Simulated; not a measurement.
# GaN: the cost of one run

Program: an electronic-structure code. Level of theory: DFT PBE, scalar-relativistic, plane waves, PAW. These are calculated values, not measurements.

1 further run of the same task is left out (set aside as unsound or not needed).

**1. The system as given**

The structure is cubic, space group Fm-3m (No. 225). Conventional cell: a = 4.268 Å, b = 4.268 Å, c = 4.268 Å, α = 90.00°, β = 90.00°, γ = 90.00°. Around Ga (site symmetry m-3m) lie 6 N at 2.13 Å. N (site symmetry m-3m) has 6 Ga at 2.13 Å as nearest neighbours.

Structure file:

```
Ga N
1.0
     2.13413   -2.13413    0.00000
     2.13413    0.00000   -2.13413
     8.53652    8.53652    8.53652
Ga N
6 6
Direct
  0.00000 0.00000 0.50000
  0.33333 0.33333 0.33333
  0.66667 0.66667 0.66667
  0.00000 0.00000 0.00000
  0.33333 0.33333 0.83333
  0.66667 0.66667 0.16667
  0.66667 0.66667 0.41667
  0.00000 0.00000 0.25000
  0.33333 0.33333 0.58333
  0.66667 0.66667 0.91667
  0.00000 0.00000 0.75000
  0.33333 0.33333 0.08333
```

It goes back to an entry of the Materials Project, which need not be the stable form.

It is built from the cell relaxed beforehand with the same method (9.72 Å³/atom).

**2. Zero of energy**

The cell is repeated 6 times, 12 atoms in all. The reference gives a free energy of -25001.7786 eV, pressure -0.01 GPa, largest force 0.000 eV/Å and gap on the mesh 0.52 eV. It was computed beforehand with the settings of the runs below.

**3. Next: sliding across a plane**

The cut lies on the cell's a–b face, a (1 1 1) plane of area 7.89 Å², between layers 1.23 Å apart (N below, Ga above); the cell is 14.8 Å thick. Vector c is tilted by f times 1·a + 0·b (length 3.018 Å) with the atoms' Cartesian places fixed: one unrelaxed fault per cell.

**4. Point f = 0.200**

The input, input.yaml:

```yaml
crystal:
  lattice:
    - [2.1341311777, -2.1341311777, 0.0]
    - [2.1341311777, 0.0, -2.1341311777]
    - [8.9633509461, 8.1096984751, 8.5365247106]
  atoms:
    - { symbol: Ga, position: [0.925, 0.0, 0.375] }
    - { symbol: Ga, position: [0.2916666667, 0.3333333333, 0.2083333333] }
    - { symbol: Ga, position: [0.5583333333, 0.6666666667, 0.5416666667] }
    - { symbol: Ga, position: [0.825, 1.0, 0.875] }
    - { symbol: Ga, position: [0.1916666667, 0.3333333333, 0.7083333333] }
    - { symbol: Ga, position: [0.6583333333, 0.6666666667, 0.0416666667] }
    - { symbol: "N", position: [0.6083333333, 0.6666666667, 0.2916666667] }
    - { symbol: "N", position: [-0.025, 0.0, 0.125] }
    - { symbol: "N", position: [0.2416666667, 0.3333333333, 0.4583333333] }
    - { symbol: "N", position: [0.5083333333, 0.6666666667, 0.7916666667] }
    - { symbol: "N", position: [0.875, 1.0, 0.625] }
    - { symbol: "N", position: [0.1416666667, 0.3333333333, 0.9583333333] }
basis:
  ecutwfc: 420
kpoints:
  mp_grid: { grid: [13, 13, 3] }
hamiltonian:
  xc: pbe
scf:
  occupations: { method: gaussian, width: 0.05 }
output:
  forces: true
  stress: true
  eigenvalues: true
```

On the command line:

```
$ dft run input.yaml --threads 2 --pin off --max-ram 5120MiB --backend cpu --events-out ev --progress --plain --runs-dir out
```

**Question.** How long does this run take on 2 threads of Arm Neoverse V1, shared host, and how much memory does it need?

About 1.7 min, with a peak of 1.5 GiB.
